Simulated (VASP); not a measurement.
The system is DyN.

```
Dy N
1.0
     0.00000    2.45250    2.45250
     2.45250    0.00000    2.45250
     2.45250    2.45250    0.00000
Dy N
1 1
Cartesian
  0.0000 0.0000 0.0000
  2.4525 2.4525 2.4525
```

| Quantity | Value |
| --- | --- |
| Program | VASP 6.6.1 |
| Task | relaxation of cell and atoms |
| Functional | BLYP |
| Dispersion | D3(BJ) |
| Potentials or basis | VASP PAW PBE potentials, release 64 (Dy, N) |
| Cutoff | 600 eV |
| k mesh | 9 × 9 × 9 |
| Occupations | fermi-dirac, width 0.05 eV |
| Spin | collinear spin, ferromagnetic start |
| Starting moments | [5.0, 0.0] μB |

At the start: pressure -6.2 GPa; volume 14.75 Å³/atom.

Question: How do energy, volume and symmetry change on relaxing?

Answer: Over 5 steps the energy falls by 157.4 meV/atom and the volume is 14.33 Å³/atom (-2.8 %); space group Fm-3m (No. 225, to 0.05 Å); moment 5.02 μB per cell.

Step by step:
```
step  energy change (eV)  largest force (eV/Å)  pressure (GPa)  volume (Å³)
   1              0.0000                0.0000           -6.20        29.50
   2             -0.2715                0.0000            9.43        27.13
   3             -0.3143                0.0000            0.95        28.50
   4             -0.3148                0.0000            0.23        28.63
   5             -0.3148                0.0000            0.02        28.67
```

Final structure:
```
Dy N
1.0
     0.00000    2.42917    2.42917
     2.42917    0.00000    2.42917
     2.42917    2.42917    0.00000
Dy N
1 1
Direct
  0.00000 0.00000 0.00000
  0.50000 0.50000 0.50000
```

Caveat: the magnetic or orbital state may not be the lowest; the PAW data sets were made with another functional, which shifts forces and pressure a little; without U or exact exchange the f levels are misplaced, which can close gaps and shift moments and volumes; pairwise dispersion overbinds metals, which lowers pressure and volume.

Cost: the BLYP+D3(BJ) cell relaxation behind this (2 atoms in its input) took 18 min (wall time) on one MPI rank of Intel Xeon Platinum 8375C (Ice Lake). The command was `mpirun -np 1 vasp_std > vasp.out`. The host was shared with other jobs, which can slow a run.
